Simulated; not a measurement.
# InAg3 (Pm-3m): a series of runs

One crystal, InAg3, is run at these levels: PBEsol, LDA; tasks: phonons, elastic constants, single point, equation of state.

Everything below comes from runs of the program. Logs are shortened: lines on timing, memory, paths and dates and some standing lists are left out, and cuts for length are marked.

### Step 1. The crystal as given

The structure is cubic, space group Pm-3m (No. 221). The conventional cell has a = 4.144 Å, b = 4.144 Å, c = 4.144 Å, α = 90.00°, β = 90.00°, γ = 90.00°. In (site symmetry m-3m) is surrounded by 12 Ag at 2.93 Å. Ag (site symmetry 4/mmm) is surrounded by 4 In at 2.93 Å and 8 Ag at 2.93 Å.

### Step 2. Phonons, PBEsol

File input.yaml:

```yaml
crystal:
  lattice:
    - [4.144, 0.0, 0.0]
    - [0.0, 4.144, 0.0]
    - [0.0, 0.0, 4.144]
  atoms:
    - { symbol: In, position: [0.0, 0.0, 0.0] }
    - { symbol: Ag, position: [0.5, 0.5, 0.0] }
    - { symbol: Ag, position: [0.5, 0.0, 0.5] }
    - { symbol: Ag, position: [0.0, 0.5, 0.5] }
hamiltonian:
  xc: pbesol
  pseudopotentials: { kind: paw }
kpoints:
  mp_grid: { grid: [6, 6, 6] }
scf:
  occupations: { method: fermi_dirac, width: 0.05 }
phonons:
  method: dfpt
```

Potentials or basis: built-in PAW.

On the command line:

```bash
$ dft run input.yaml --threads 2 --pin off --max-ram 5632MiB --backend cpu --events-out ev --progress --plain --runs-dir out
```

The log of the run:

```text
Warning: RAYON_NUM_THREADS=2 ignored (pool sized by the plan → 2); use --threads N
zone centre: on kpoints.mp_grid the ground state, and the responses unless they are solved on pairs of k-points, stand on 64 of the mesh's 216 k-points, reduced under 8 symmetry operations, with k and −k counted as one. Each operation leaves every solved displacement unchanged or reverses it
Engine: dft, x86_64-unknown-linux-gnu
Pseudopotentials: kind: paw
Pseudopotential: In, paw, valence charge 13, recommended cutoff 420 eV (normal), In.paw
Pseudopotential: Ag, paw, valence charge 19, recommended cutoff 420 eV (normal), Ag.paw
Functional definition: PBEsol
  exchange = pbesol_x
  correlation = pbesol_c
Crystal: 4 atoms, lattice volume = 71.164 Å³
Basis set: ecut = 420 eV, 1357 PW (Γ), exchange–correlation on 60×60×60 points (8 copies of the dense FFT grid, shifted against one another)
Bands: 42, of which v1, the nominal top of the filled ones, is band 35 counted from 1 (34 counted from 0)
Symmetry: 48 space group operations
k-points: 64 of 216 (irreducible under 8 space group operations)
Non-local potential: In, projectors of the file, l = 0: 2, l = 1: 2, l = 2: 2, l = 3: 2
Non-local potential: Ag, projectors of the file, l = 0: 3, l = 1: 2, l = 2: 2, l = 3: 1
PAW form: soft (Blöchl's): semilocal exchange-correlation on the pseudo side does not see the compensation charge
PAW frozen core: In, regenerated for the run's functional, and the local potential with it (the file was generated under x = pbe(κ = 0.804, μ = 0.2195149727645171), c = pbe(β = 0.06672455060314922))
PAW frozen core: Ag, regenerated for the run's functional, and the local potential with it (the file was generated under x = pbe(κ = 0.804, μ = 0.2195149727645171), c = pbe(β = 0.06672455060314922))
PAW one-centre angular grid: In, 590 points (default); XC on 64 Gauss nodes
PAW one-centre angular grid: Ag, 590 points (default); XC on 64 Gauss nodes
Initial density: superposition of atomic densities (neutral atoms: chi_scale 0, normalization atom), corrected by the library's trained network
Initial wavefunctions: pseudopotential atomic-orbital guess
Functional: x = pbesol(κ = 0.804, μ = 0.12345679012345678), c = pbesol(β = 0.046)
SCF iter   1: F=—  HF=-28092.412959 eV  |F-HF|=—  |Δ(HF+E_count)|=         —  Δρ=8.22e-3  dr2=4.40e-2  ethr=1.77e-3  ⟨swp⟩=6.3  Hψ=9407  notcnv=0  defer=16
preconditioner: auto → Resta (q_TF=auto, 2.721 Å⁻¹)  ε∞=7.0  [insulator: Δε(μ)=0.226 eV  Ē_g=12.178 eV  σ=0.050 eV  W_gap=0.73  n_scr=26 (ndim 8)  ℏωp=29.9 eV  f_vac=0.000  D(μ)=0.98/eV (n_scr^D=6)  ε∞_Penn≈7.0]
SCF iter   2: F=—  HF=-28092.400395 eV  |F-HF|=—  |Δ(HF+E_count)|=   1.26e-2  Δρ=2.10e-3  dr2=3.67e-3  ethr=6.29e-5  ⟨swp⟩=2.1  Hψ=4627  notcnv=0  defer=108
SCF iter   3: F=—  HF=-28092.399302 eV  |F-HF|=—  |Δ(HF+E_count)|=   1.09e-3  Δρ=9.59e-4  dr2=8.94e-4  ethr=5.25e-6  ⟨swp⟩=2.0  Hψ=3301  notcnv=0  defer=108
SCF iter   4: F=—  HF=-28092.398978 eV  |F-HF|=—  |Δ(HF+E_count)|=   3.24e-4  Δρ=1.65e-4  dr2=4.44e-5  ethr=1.28e-6  ⟨swp⟩=2.0  Hψ=3664  notcnv=0  defer=108
SCF iter   5: F=—  HF=-28092.398969 eV  |F-HF|=—  |Δ(HF+E_count)|=   9.55e-6  Δρ=5.00e-5  dr2=1.42e-6  ethr=6.34e-8  ⟨swp⟩=2.0  Hψ=3886  notcnv=0  defer=108
SCF iter   6: F=—  HF=-28092.398957 eV  |F-HF|=—  |Δ(HF+E_count)|=   1.18e-5  Δρ=9.70e-6  dr2=6.60e-8  ethr=2.02e-9  ⟨swp⟩=2.0  Hψ=3692  notcnv=0  defer=108
SCF iter   7: F=—  HF=-28092.398957 eV  |F-HF|=—  |Δ(HF+E_count)|=   1.24e-8  Δρ=2.20e-6  dr2=3.70e-9  ethr=9.42e-11  ⟨swp⟩=2.0  Hψ=3648  notcnv=0  defer=108
SCF iter   8: F=—  HF=-28092.398957 eV  |F-HF|=—  |Δ(HF+E_count)|=  7.93e-10  Δρ=2.03e-7  dr2=2.28e-11  ethr=5.28e-12  ⟨swp⟩=2.0  Hψ=3962  notcnv=0  defer=108
SCF iter   9: F=-28092.398957 eV  HF=-28092.398957 eV  |F-HF|=7.28e-12  |Δ(HF+E_count)|=  3.64e-12  Δρ=2.61e-8  dr2=3.12e-13  ethr=1.00e-12  ⟨swp⟩=9.4  Hψ=12713  notcnv=0
SCF 1 converged in 9 iterations: F = -28092.398957 eV  dr2 = 3.12e-13
DFPT response loops at Γ: preconditioner auto → Kerker (q_TF=auto, 2.721 Å⁻¹) (partly filled bands, converged f_vac=0.000); β = 1.00, the filter's whole step (`scf.mixing.beta` (0.50) is not read by the response loops under this deck's `scf.mixing.preconditioner`; to damp them name `kerker` or `kerker_dos`, under which they read `scf.mixing.beta`, and type it under 1.00, their step now; both keys bind the ground state too); Broyden in place of MSR1
SCF converged after 9 iterations
Free energy (F): -28092.398957 eV
Harris-Foulkes:  -28092.398957 eV  (|F-HF|=7.28e-12)
Internal energy: -28092.390134 eV  (E = F + TS)
E sigma→0 (E₀):  -28092.394545 eV
Entropy (-TS):   -0.008823 eV (-2.206 meV/atom)
Fermi energy:    16.622281 eV
--- Per-component energies (eV) ---
  E_band       = -713.810711
  E_kinetic    = 1825.767107
  E_local      = -7820.694774  (includes V_loc(G=0)·N_el)
  E_nonlocal   = 614.792387
  E_hartree    = 3503.032322
  E_xc         = -765.607933
  E_vxc        = -804.516440  (∫ρ·V_xc dr)
  E_paw        = -15587.031612  (= ΣΔE_a)
  E_vpaw       = -1535.224609  (= ΣTr[D̂ρ^β])
  E_aug_tail   = 0.000945  (compensation charges beyond the density's cutoff)
  E_ewald      = -9863.852695
  E_core_change = 1.204120  (= ΣΔE_core)
  E_smearing   = -0.008823  (= −TS)
  E_closure    = 0.000000  (closes the sum)
  Σ components = -28092.398957   (vs F -28092.398957, Δ=0.00e0)
--- Band table (eV; the first three rows and the last of 64) ---
  k-point 0: bands = ["-75.7190", "-75.7051", "-75.7051", "-39.2640", "-39.2640", "-39.2640", "-39.2320", "-39.2320", "-39.2320", "-39.1304", "-39.1304", "-39.1304", "1.8190", "1.8190", "1.8562", "1.8562", "1.8562", "7.1163", "9.8806", "10.5304", "10.5304", "10.5304", "10.7361", "10.7361", "12.0931", "12.0931", "12.0931", "12.7330", "12.7330", "13.0609", "13.3618", "13.3618", "13.3618", "16.3123", "16.3123", "16.3123", "19.6560", "21.3714", "21.3714", "24.7263", "24.7263", "24.7263"]
  k-point 1: bands = ["-75.7181", "-75.7059", "-75.7051", "-39.2611", "-39.2611", "-39.2599", "-39.2329", "-39.2329", "-39.2322", "-39.1348", "-39.1323", "-39.1323", "1.8257", "1.8401", "1.8581", "1.8613", "1.8613", "7.3804", "10.0196", "10.5636", "10.6086", "10.6086", "10.6788", "10.8716", "11.9708", "11.9708", "12.0423", "12.5911", "12.7255", "12.9483", "13.0307", "13.0307", "13.3621", "14.8664", "16.9687", "16.9687", "20.0679", "21.4488", "22.7881", "24.2050", "24.2050", "24.2127"]
  k-point 2: bands = ["-75.7160", "-75.7080", "-75.7051", "-39.2543", "-39.2543", "-39.2508", "-39.2357", "-39.2357", "-39.2325", "-39.1447", "-39.1365", "-39.1365", "1.8389", "1.8618", "1.8717", "1.8717", "1.8824", "8.1266", "10.2949", "10.4561", "10.6373", "10.8001", "10.8001", "11.2208", "11.7589", "11.7589", "11.9335", "12.2379", "12.4753", "12.4753", "12.5791", "12.7750", "13.0300", "13.3626", "18.4348", "18.4348", "20.0553", "21.7280", "22.4635", "22.4635", "23.1867", "23.4207"]
  k-point 63: bands = ["-75.7097", "-75.7097", "-75.7097", "-39.2785", "-39.2785", "-39.2785", "-39.2286", "-39.1993", "-39.1993", "-39.1993", "-39.1109", "-39.1109", "1.8216", "1.8216", "1.8216", "1.9385", "1.9385", "8.7681", "10.5013", "10.5013", "10.5013", "11.3576", "11.3576", "11.3576", "12.2255", "12.2255", "12.2255", "12.3205", "12.3205", "13.1365", "13.1365", "13.1365", "14.2065", "14.2065", "14.2065", "15.7629", "16.2129", "18.5697", "18.5697", "18.5697", "29.9918", "29.9918"]
--- Phonons (Γ-DFPT): 3 representative perturbations + reference, on 64 of 216 k-points (Σ response iterations 9) ---
  k mesh reduced under 8 symmetry operations, with k and −k counted as one. Each operation leaves every solved displacement unchanged or reverses it
  ASR residual: 7.267e-5 → 0.000e0 eV/Å²; symmetrization residual: 2.350e-5 eV/Å²
  ASR residual per site (eV/Å²): 5.36e-5 7.27e-5 7.27e-5 7.27e-5
  Γ frequencies (cm⁻¹): 0.00 0.00 0.00 98.08 98.08 98.08 100.95 100.95 100.95 158.04 158.04 158.04
  non-analytic LO–TO correction: not included (Born effective charges unavailable; polar crystals: no LO–TO splitting at Γ)
```

Run time: 33 s. Hardware: 2 threads of AMD EPYC 7R13 (Zen 3), shared host; peak memory 0.9 GiB.

What came out:

| Quantity | Value |
| --- | --- |
| Free energy | -28092.3990 eV |
| Band gap on the k mesh | none (metal or under the smearing width) |
| Highest phonon frequency at Γ | 158 cm⁻¹ |

Phonon frequencies in cm⁻¹ (negative: imaginary):
```csv
q point,frequencies
"(0.000, 0.000, 0.000)",0 0 0 98 98 98 101 101 101 158 158 158
```

Caveat: the PAW data sets come from PBE, with cores solved anew for the run's functional, which leaves a small shift of forces and pressure.

### Step 3. Elastic constants, PBEsol

input.yaml: that of step 2 with these lines changed.

```diff
@@ -17,3 +17,7 @@
   occupations: { method: fermi_dirac, width: 0.05 }
-phonons:
-  method: dfpt
+output:
+  forces: true
+  stress: true
+elastic:
+  mode: clamped_ion
+  stencil: two_point
```

Potentials or basis: built-in PAW.

On the command line:

```bash
$ dft run input.yaml --threads 2 --pin off --max-ram 5632MiB --backend cpu --events-out ev --progress --plain --runs-dir out
```

Wall time 13 s (2 threads of AMD EPYC 7R13 (Zen 3), shared host); peak memory 0.49 GiB.

The run converged. Its results:

```
Free energy                                 : -28092.3990 eV
Pressure                                    : -0.6 GPa
Band gap on the k mesh                      : none (metal or under the smearing width)
Clamped-ion elastic constants C11, C12, C44 : 120, 97, 52 GPa
Voigt bulk modulus                          : 104 GPa
```

Levels at points of the mesh, in eV from the Fermi level:
```tsv
k point	band 31	band 32	band 33	band 34	band 35	band 36	band 37	band 38	band 39	band 40
(0.00, 0.00, 0.00)	-3.26	-3.26	-3.26	-0.31	-0.31	-0.31	3.03	4.75	4.75	8.10
(0.00, 0.00, -0.50)	-4.32	-4.29	-3.86	-3.26	3.23	3.23	3.37	4.29	4.29	5.66
(0.00, -0.50, -0.50)	-4.34	-4.20	-3.15	-2.59	-1.71	-1.71	5.56	5.56	6.97	6.97
(-0.50, -0.50, -0.50)	-3.49	-3.49	-2.42	-2.42	-2.42	-0.86	-0.41	1.95	1.95	1.95
```

Elastic tensor in Voigt notation (GPa, ions clamped, in the Cartesian axes of the cell as first typed):
```
120  97  97   0   0   0
 97 120  97   0   0   0
 97  97 120   0   0   0
  0   0   0  52   0   0
  0   0   0   0  52   0
  0   0   0   0   0  52
```

Caveat: elastic constants of metals need much finer meshes, so these are rough; the PAW data sets come from PBE, with cores solved anew for the run's functional, which leaves a small shift of forces and pressure.

### Step 4. Single point, LDA, 16.72 Å³/atom (volume scaled by 0.94)

File input.yaml:

```yaml
crystal:
  lattice:
    - [4.0594048345, 0.0, 0.0]
    - [0.0, 4.0594048345, 0.0]
    - [0.0, 0.0, 4.0594048345]
  atoms:
    - { symbol: In, position: [0.0, 0.0, 0.0] }
    - { symbol: Ag, position: [0.5, 0.5, 0.0] }
    - { symbol: Ag, position: [0.5, 0.0, 0.5] }
    - { symbol: Ag, position: [0.0, 0.5, 0.5] }
hamiltonian:
  xc: lda
  pseudopotentials: { kind: paw }
kpoints:
  mp_grid: { grid: [7, 7, 7] }
scf:
  occupations: { method: fermi_dirac, width: 0.05 }
output:
  forces: true
  stress: true
  eigenvalues: true
```

On the command line:

```bash
$ dft run input.yaml --threads 2 --pin off --max-ram 5632MiB --backend cpu --events-out ev --progress --plain --runs-dir out
```

It took 1.3 s on 2 threads of AMD EPYC 7R13 (Zen 3), shared host; peak memory 0.38 GiB.

It converged, with:

* Free energy: -27831.9095 eV
* Pressure: 2.5 GPa
* Band gap on the k mesh: none (metal or under the smearing width)

Caveat: the PAW data sets come from PBE, with cores solved anew for the run's functional, which leaves a small shift of forces and pressure.

### Step 5. Single point, LDA, 17.08 Å³/atom (volume scaled by 0.96)

input.yaml: that of step 4 with these lines changed.

```diff
@@ -2,5 +2,5 @@
   lattice:
-    - [4.0594048345, 0.0, 0.0]
-    - [0.0, 4.0594048345, 0.0]
-    - [0.0, 0.0, 4.0594048345]
+    - [4.0879931344, 0.0, 0.0]
+    - [0.0, 4.0879931344, 0.0]
+    - [0.0, 0.0, 4.0879931344]
   atoms:
```

On the command line:

```bash
$ dft run input.yaml --threads 2 --pin off --max-ram 5632MiB --backend cpu --events-out ev --progress --plain --runs-dir out
```

Wall time 1.6 s (2 threads of AMD EPYC 7R13 (Zen 3), shared host); peak memory 0.4 GiB.

Results (log left out):

```yaml
Free_energy: -27831.9196 eV
Pressure: -0.2 GPa
Band_gap_on_the_k_mesh: none (metal or under the smearing width)
```

Caveat: the PAW data sets come from PBE, with cores solved anew for the run's functional, which leaves a small shift of forces and pressure.

### Step 6. Single point, LDA, 17.44 Å³/atom (volume scaled by 0.98)

input.yaml: that of step 5 with these lines changed.

```diff
@@ -2,5 +2,5 @@
   lattice:
-    - [4.0879931344, 0.0, 0.0]
-    - [0.0, 4.0879931344, 0.0]
-    - [0.0, 0.0, 4.0879931344]
+    - [4.1161870814, 0.0, 0.0]
+    - [0.0, 4.1161870814, 0.0]
+    - [0.0, 0.0, 4.1161870814]
   atoms:
```

Potentials or basis: built-in PAW.

On the command line:

```bash
$ dft run input.yaml --threads 2 --pin off --max-ram 5632MiB --backend cpu --events-out ev --progress --plain --runs-dir out
```

Wall time 1.7 s (2 threads of AMD EPYC 7R13 (Zen 3), shared host); peak memory 0.41 GiB.

Results (log left out):

| Property | Result |
| --- | --- |
| Free energy | -27831.9073 eV |
| Pressure | -2.5 GPa |
| Band gap on the k mesh | none (metal or under the smearing width) |

Caveat: the PAW data sets come from PBE, with cores solved anew for the run's functional, which leaves a small shift of forces and pressure.

### Step 7. Single point, LDA, 17.79 Å³/atom

input.yaml: that of step 6 with these lines changed.

```diff
@@ -2,5 +2,5 @@
   lattice:
-    - [4.1161870814, 0.0, 0.0]
-    - [0.0, 4.1161870814, 0.0]
-    - [0.0, 0.0, 4.1161870814]
+    - [4.144, 0.0, 0.0]
+    - [0.0, 4.144, 0.0]
+    - [0.0, 0.0, 4.144]
   atoms:
```

On the command line:

```bash
$ dft run input.yaml --threads 2 --pin off --max-ram 5632MiB --backend cpu --events-out ev --progress --plain --runs-dir out
```

Run time: 1.5 s. Hardware: 2 threads of AMD EPYC 7R13 (Zen 3), shared host; peak memory 0.41 GiB.

Results (log left out):

| Property | Result |
| --- | --- |
| Free energy | -27831.8755 eV |
| Pressure | -4.6 GPa |
| Band gap on the k mesh | none (metal or under the smearing width) |

Caveat: the PAW data sets come from PBE, with cores solved anew for the run's functional, which leaves a small shift of forces and pressure.

### Step 8. Single point, LDA, 18.15 Å³/atom (volume scaled by 1.02)

input.yaml: that of step 7 with these lines changed.

```diff
@@ -2,5 +2,5 @@
   lattice:
-    - [4.144, 0.0, 0.0]
-    - [0.0, 4.144, 0.0]
-    - [0.0, 0.0, 4.144]
+    - [4.1714445084, 0.0, 0.0]
+    - [0.0, 4.1714445084, 0.0]
+    - [0.0, 0.0, 4.1714445084]
   atoms:
```

On the command line:

```bash
$ dft run input.yaml --threads 2 --pin off --max-ram 5632MiB --backend cpu --events-out ev --progress --plain --runs-dir out
```

Wall time 1.6 s (2 threads of AMD EPYC 7R13 (Zen 3), shared host); peak memory 0.39 GiB.

It converged, with:

| Quantity | Value |
| --- | --- |
| Free energy | -27831.8268 eV |
| Pressure | -6.3 GPa |
| Band gap on the k mesh | none (metal or under the smearing width) |

Caveat: the PAW data sets come from PBE, with cores solved anew for the run's functional, which leaves a small shift of forces and pressure.

### Step 9. Single point, LDA, 18.50 Å³/atom (volume scaled by 1.04)

input.yaml: that of step 8 with these lines changed.

```diff
@@ -2,5 +2,5 @@
   lattice:
-    - [4.1714445084, 0.0, 0.0]
-    - [0.0, 4.1714445084, 0.0]
-    - [0.0, 0.0, 4.1714445084]
+    - [4.1985325694, 0.0, 0.0]
+    - [0.0, 4.1985325694, 0.0]
+    - [0.0, 0.0, 4.1985325694]
   atoms:
```

Potentials or basis: built-in PAW.

On the command line:

```bash
$ dft run input.yaml --threads 2 --pin off --max-ram 5632MiB --backend cpu --events-out ev --progress --plain --runs-dir out
```

It took 1.7 s on 2 threads of AMD EPYC 7R13 (Zen 3), shared host; peak memory 0.41 GiB.

Results (log left out):

- Free energy: -27831.7635 eV
- Pressure: -7.9 GPa
- Band gap on the k mesh: none (metal or under the smearing width)

Caveat: the PAW data sets come from PBE, with cores solved anew for the run's functional, which leaves a small shift of forces and pressure.

### Step 10. Single point, LDA, 18.86 Å³/atom (volume scaled by 1.06)

input.yaml: that of step 9 with these lines changed.

```diff
@@ -2,5 +2,5 @@
   lattice:
-    - [4.1985325694, 0.0, 0.0]
-    - [0.0, 4.1985325694, 0.0]
-    - [0.0, 0.0, 4.1985325694]
+    - [4.2252755361, 0.0, 0.0]
+    - [0.0, 4.2252755361, 0.0]
+    - [0.0, 0.0, 4.2252755361]
   atoms:
@@ -21 +21,5 @@
   eigenvalues: true
+  write_density: true
+  write_potential: true
+  elf: true
+  volumetric_format: npy
```

On the command line:

```bash
$ dft run input.yaml --threads 2 --pin off --max-ram 5632MiB --backend cpu --events-out ev --progress --plain --runs-dir out
```

Wall time 2.3 s (2 threads of AMD EPYC 7R13 (Zen 3), shared host); peak memory 0.42 GiB.

Results (log left out):

```yaml
Free_energy: -27831.6878 eV
Pressure: -9.2 GPa
Band_gap_on_the_k_mesh: none (metal or under the smearing width)
```

Caveat: the PAW data sets come from PBE, with cores solved anew for the run's functional, which leaves a small shift of forces and pressure.

### Step 11. Equation of state, LDA

Potentials or basis: built-in PAW.

This step only gathers the single runs of the series.

What came out:

- Equilibrium volume: 17.05 Å³/atom
- Bulk modulus: 122 GPa
- Pressure derivative of the bulk modulus: 5.8

Energy against volume, from the lowest point:
| volume (Å³/atom) | energy (meV/atom) |
| --- | --- |
| 16.723 | 2.52 |
| 17.079 | 0.00 |
| 17.435 | 3.08 |
| 17.791 | 11.04 |
| 18.147 | 23.21 |
| 18.503 | 39.02 |
| 18.858 | 57.95 |

### Step 12. Overview

```tsv
task	level	k mesh	atoms under strain	gap on the mesh (eV)
phonons	PBEsol	6 × 6 × 6	-	none
elastic constants	PBEsol	6 × 6 × 6	clamped	none
equation of state	LDA	7 × 7 × 7	-	-
```

Alike in all rows: potentials or basis built-in PAW; no spin polarisation; cell as given; cutoff (eV) 420; smearing fermi-dirac 0.05 eV.

Caveats: the PAW data sets come from PBE, with cores solved anew for the run's functional, which leaves a small shift of forces and pressure (some runs); elastic constants of metals need much finer meshes, so these are rough (some runs).

Total energies depend on the potentials used, so only differences within one code and one set of settings carry meaning.
